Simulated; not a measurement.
**InTe: a single-point run**

Aim: a sound single-point run of InTe. The structure is shown as the input types it.

Computed with an electronic-structure code (DFT, PBE, all-electron LAPW, scalar-relativistic, unless a step's input says otherwise).

### 1 The system as given

Symmetry: I4mm, No. 107, tetragonal system. Conventional cell: a = 4.080 Å, b = 4.080 Å, c = 5.770 Å, α = 90.00°, β = 90.00°, γ = 90.00°. Around In (site symmetry 4mm) lie 6 Te at 2.85 to 2.92 Å. Around Te (site symmetry 4mm) lie 6 In at 2.85 to 2.92 Å.

As a file:

```
In Te
1.0
     0.00000    2.88500    2.88500
     2.88500    0.00000    2.88500
     2.88500    2.88500    0.00000
In Te
1 1
Direct
  0.99480 0.00520 0.00520
  0.50000 0.50000 0.50000
```

### 2 Running it

Input file input.yaml:

```yaml
crystal:
  lattice:
    - [0.0, 2.885, 2.885]
    - [2.885, 0.0, 2.885]
    - [2.885, 2.885, 0.0]
  atoms:
    - { symbol: In, position: [-0.0051993068, 0.0051993068, 0.0051993068] }
    - { symbol: Te, position: [0.5, 0.5, 0.5] }
kpoints:
  mp_grid: { grid: [1, 1, 1] }
scf:
  occupations: { method: fermi_dirac, width: 0.03 }
  max_iter: 80
hamiltonian:
  xc: pbe
  pseudopotentials: { kind: all_electron, lapw: { basis_error: 0.0005 } }
output:
  forces: true
  stress: true
  eigenvalues: true
```

Run with:

```console
$ dft run input.yaml --threads 1 --pin off --max-ram 2048MiB --backend cpu --events-out ev --progress --plain --runs-dir out
```

What happens when this is run?

The program finished normally. It gives a pressure of 70 GPa, which is large; a structure far from rest gives such values too, whatever the setting.

Look at the input: kpoints.mp_grid.grid is [1, 1, 1]. One k-point can't sample the Brillouin zone of so small a cell.

To check: set kpoints.mp_grid.grid to [10, 10, 10].

Time and hardware: of two timed runs behind this (inputs of 2 atoms), the shorter took 2.5 s of wall time and the longer 50 s, on one thread of Arm Neoverse V1. The hosts were shared, so the times are rough. The program was a development build.
